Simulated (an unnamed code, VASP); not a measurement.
**Na2S in VASP and in the unnamed code**

```
Na S
1.0
     0.00000    3.25081    3.25081
     3.25081    0.00000    3.25081
     3.25081    3.25081    0.00000
Na S
2 1
Direct
  0.25000 0.25000 0.25000
  0.75000 0.75000 0.75000
  0.00000 0.00000 0.00000
```

Alike in both runs: task single point; functional PBEsol; k mesh 8 × 8 × 8; occupations gaussian, width 0.02 eV; no spin polarisation.

```csv
,VASP,unnamed code
version,VASP 6.6.1,unnamed code
potentials or method,"VASP PAW PBE potentials, release 64 (Na_pv, S)","scalar-relativistic, plane waves, PAW"
plane-wave cutoff (eV),520,420
valence electrons in the cell,20,24
```

The unnamed code gave:

```
gap on the k mesh at the Fermi level (eV) : 2.43
least direct gap on the mesh (eV)         : 2.43
pressure (GPa)                            : 0.0
```

Question: Which values does VASP return?

Answer: gap on the k mesh at the Fermi level (eV): 2.42; least direct gap on the mesh (eV): 2.42; pressure (GPa): 0.1.

The functional is the same, so the differences come from potentials, cutoffs and numerics. The two sets of potentials don't hold the same shells in valence.

Caveats: the PAW data sets were made with another functional, which shifts forces and pressure a little (VASP). A k mesh can miss the band edges.
